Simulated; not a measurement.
# InPt3: zone-centre modes under pressure

InPt3, Pm-3m, a = 3.995 Å. The structure is a COD entry; whether it is the stable form wasn't checked. The program: PBEsol, PAW, 420 eV, Γ-centred 10×10×10 mesh on 4 atoms, Fermi-Dirac smearing 0.15 eV; no spin polarisation. Cell and atoms are relaxed at each pressure with the symmetry kept; optical modes at Γ by linear response, in cm⁻¹, matched by rank (the highest 3 distinct ones).

```tsv
P (GPa)	V (Å³/atom)	ω1	ω2	ω3
0	15.940	103.1	116.1	185.8
5	15.609	109.8	123.4	196.3
15	15.057	?	?	?
```

Q: Get each mode's Grüneisen parameter γ = −d ln ω/d ln V from the other rows and predict the missing frequencies.

A: ln(V/V0) = 0.0000, -0.0210, -0.0570; a line through ln(ω/ω0) of the 2 known rows gives ω1: γ = 2.998, predicted 122.3, computed 121.5; ω2: γ = 2.904, predicted 137.0, computed 136.0; ω3: γ = 2.618, predicted 215.7, computed 214.6. The worst miss is 0.7 %, or 5 % of the shift under pressure, so a constant γ serves at that level. In a metal these frequencies hang on the mesh and smearing.

The mesh isn't the same in all rows (10×10×10, 12×12×12). Spin–orbit coupling is left out, which can shift energies with elements as heavy as these.

Run times: 3 timed runs behind this (PBEsol phonon) took 4.3 to 10 min of wall time each, on one thread of Arm Neoverse V1. Launch command: `dft run input.yaml --threads 1 --pin off --max-ram 3072MiB --backend cpu --events-out ev --progress --plain --runs-dir out`. The hosts were shared, and the program was a development build.
